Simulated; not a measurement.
## Two inputs for Th₃P₄

Cell: a COD entry, its atoms then relaxed with r2SCAN in this cell.

```cif
data_Th3P4
_symmetry_space_group_name_H-M 'I-43d'
_symmetry_Int_Tables_number 220
_cell_length_a 8.6170
_cell_length_b 8.6170
_cell_length_c 8.6170
_cell_angle_alpha 90.000
_cell_angle_beta 90.000
_cell_angle_gamma 90.000
loop_
_atom_site_label
_atom_site_type_symbol
_atom_site_symmetry_multiplicity
_atom_site_Wyckoff_symbol
_atom_site_fract_x
_atom_site_fract_y
_atom_site_fract_z
Th Th 12 a 0.3750 0.0000 0.2500
P P 16 c 0.0783 0.0783 0.0783
```

One atom of each set is listed; the run and its k-mesh use a cell of 14 atoms with edges of 7.46, 7.46, 7.46 Å.

Reference run. All values are calculated (DFT, r2SCAN, plane waves and PAW, scalar-relativistic, 500 eV cutoff, Γ-centred 5×5×5 k-points, Fermi–Dirac smearing 0.02 eV), not measured.

(1) The input is changed as follows: `basis.ecutwfc`: not typed → 18.4 Ry. What happens to V_zz (10²¹ V/m²) and η?

## Answers

(1) 

```tsv
site	V_zz reference	η reference	V_zz changed	η changed
Th	2.42	0.00	2.37	0.00
P	-0.48	0.00	-0.47	0.00
```

The largest change of V_zz is on Th, from 2.42 to 2.37. In per cent, |V_zz| changes by -2 on Th (all sites that start above 0.5). New warnings: cutoff below recommended. In the changed run the cutoff of 250 eV lies below the one recommended for these PAW files, yet the gradients stay close to the reference.

On the reference run: Spin–orbit coupling is left out, which shifts gradients on Th by tens of per cent. With a gap of 0.5 eV on this mesh, small gradients can still move by 0.1 × 10²¹ V/m² or more as the k-mesh gets denser.

Cost: of two timed runs behind this (inputs of 14 atoms), the shorter needed 40 s of wall time and the longer 4.2 min, on one thread of Arm Neoverse V1. Launch command: `dft run input.yaml --threads 1 --pin off --max-ram 3072MiB --backend cpu --events-out ev --progress --plain --runs-dir out`. The hosts were shared, so the times are rough. The program was a development build.
